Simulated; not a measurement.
# Calculation log, CsI (Fm-3m) (elastic constants by finite strains)

Method: PBEsol, all-electron LAPW, scalar-relativistic.

The cell comes from a PAW relaxation under the same functional.

The structure is one entry of a database and needn't be the stable phase.

Command line:

```sh
dft run input.yaml --threads 1 --pin off --max-ram 2048MiB --backend cpu --events-out ev --progress --plain --runs-dir out
```

Input file:

```yaml
crystal:
  lattice:
    - [0.0, 3.81879907159, 3.81879907159]
    - [3.81879907159, 0.0, 3.81879907159]
    - [3.81879907159, 3.81879907159, 0.0]
  atoms:
    - { symbol: Cs, position: [0.0, 0.0, 0.0] }
    - { symbol: I, position: [0.5, 0.5, 0.5] }
kpoints:
  mp_grid: { grid: [6, 6, 6] }
scf:
  occupations: { method: fixed }
hamiltonian:
  xc: pbesol
  pseudopotentials: { kind: all_electron, lapw: { basis_error: 0.001 } }
elastic:
  mode: relaxed_ion
  stencil: two_point
  amplitude: 0.005
```

The program printed:

```
Warning: RAYON_NUM_THREADS=1 ignored (pool sized by the plan → 1); use --threads N
LAPW: plane waves up to 5.278 Å⁻¹, error target 1.0e-3 eV per atom; small_component_spin mean_spin; I in spheres of 1.851 Å, 25 of its electrons in bands, Dirac shells []; Cs in spheres of 1.854 Å, 25 of its electrons in bands, ...
Engine: dft, x86_64-unknown-linux-gnu
Pseudopotentials: kind: all_electron
Pseudopotential: Cs, LAPW, valence charge 25, lapw/all_electron/scalar/gaussian/Cs, Koelling and Harmon's equation, gaussian nucleus
Pseudopotential: I, LAPW, valence charge 25, lapw/all_electron/scalar/gaussian/I, Koelling and Harmon's equation, gaussian nucleus
Functional definition: PBEsol
  exchange = pbesol_x
  correlation = pbesol_c
davidson cushion auto → on  (no smearing: the cushion is to keep the highest requested band from converging to the state above it; pin scf.eigensolver.cushion to override)
Crystal: 2 atoms, lattice volume = 111.381 Å³
Basis set: ecut = 106.14662359070779 eV, 283 PW (Γ), exchange–correlation at level 2
Bands: 30, of which v1, the nominal top of the filled ones, is band 25 counted from 1 (24 counted from 0)
Symmetry: 48 space group operations
[... 121 lines left out ...]
        -0.000      0.000      0.000     -0.000     -0.000      2.151
  reference stress σ⁰ (GPa):     -0.008     -0.008     -0.008      0.000      0.000      0.000
  no Pulay correction (none for the plane-wave cutoff is built on LAPW): the batch's stresses and constants are at fixed plane waves
  C* (energy form; C + prestress term) asymmetry max|C*_kj − C*_jk| = 1.332e-15 GPa — a small one proves nothing (zero by symmetry where the batch's group is 432, −43m or m−3m); a large one is finite-difference/SCF noise where ...
  moduli (Voigt/Reuss/Hill, GPa): K = 10.08/10.08/10.08   G = 5.76/3.18/4.47   E = 11.68   ν = 0.307
  mechanically stable: yes (min eigenvalue of sym C = 2.15 GPa)
  where every solve meets its electron count the energy-path curvature estimates C_jj along a normal strain and C_jj − ¼(σ⁰_aa + σ⁰_bb) along a shear (ab), closely only under elastic.basis: deformed
  strain η (Voigt 11):  stress-route row diagonal C_11 = 24.99 GPa, energy-path curvature d²(F+E_count)/dδ²/Ω₀ = 24.98 GPa
         δ    σ_11 (GPa)             F (eV)   n_scf  n_hpsi   n_pw
    -5.000e-3      -0.1377     -405364.9784589      10   38484    291   relax 0 steps, max|allowed force component| 1.23e-31 eV/Å
     5.000e-3       0.1122     -405364.9785248      10   38454    291   relax 0 steps, max|allowed force component| 6.90e-31 eV/Å
  strain η (Voigt 23):  stress-route row diagonal C_44 = 2.15 GPa, energy-path curvature d²(F+E_count)/dδ²/Ω₀ = 2.15 GPa
         δ    σ_23 (GPa)             F (eV)   n_scf  n_hpsi   n_pw
    -5.000e-3      -0.0108     -405364.9786902       8   51062    291   relax 0 steps, max|allowed force component| 4.44e-31 eV/Å
     5.000e-3       0.0108     -405364.9786902       8   51141    291   relax 0 steps, max|allowed force component| 3.28e-30 eV/Å
```

The run converged.

### Strained cells

Elastic constants of a crystal by Kohn-Sham DFT: slopes of the stress over finite engineering strains of the given cell, Voigt indices, Cartesian axes as in the input; stress of each strained cell less that at rest, tension positive.

```csv
strain component,strain,stress xx (GPa),stress yy (GPa),stress zz (GPa),stress yz (GPa),stress xz (GPa),stress xy (GPa),relaxation steps
xx,-0.005,-0.1299,-0.0132,-0.0132,0,0,0,0
xx,0.005,0.12,0.0131,0.0131,0,0,0,0
yz,-0.005,0.0001,0.0001,0.0001,-0.0107,0,0,0
yz,0.005,0.0001,0.0001,0.0001,0.0107,0,0,0
```

Elastic moduli:

Hill averages of a grain aggregate, Debye temperature from the mean sound speed over directions.

| Item | Value |
| --- | --- |
| Bulk modulus | 10.08 GPa |
| Shear modulus | 4.47 GPa |
| Young modulus | 11.68 GPa |
| Poisson ratio | 0.3069 |
| Bulk over shear modulus | 2.256 |
| Elastic anisotropy index | 4.069 |
| Least young modulus | 6.024 GPa |
| Largest young modulus | 24.49 GPa |
| Longitudinal sound speed | 2035 m/s |
| Transverse sound speed | 1074 m/s |
| Elastic debye temperature | 86.62 K |
| Linear compressibility (x, y, z) | 33.06, 33.06, 33.06 1/TPa |
| Zener ratio | 0.1924 |
| Cauchy pressure | 0.48 GPa |

**Elastic constants**

| Quantity | Value |
| --- | --- |
| Pressure at rest | 0.008 GPa |
| Least elastic eigenvalue | 2.15 GPa |
| Elastically stable | yes |

```
index  elastic (GPa)
   11          24.99
   12           2.63
   44           2.15
```

Cost: 29 s on 1 thread of Intel(R) Xeon(R) Platinum 8488C (Sapphire Rapids), with other jobs on the host, peak memory 0.37 GiB.
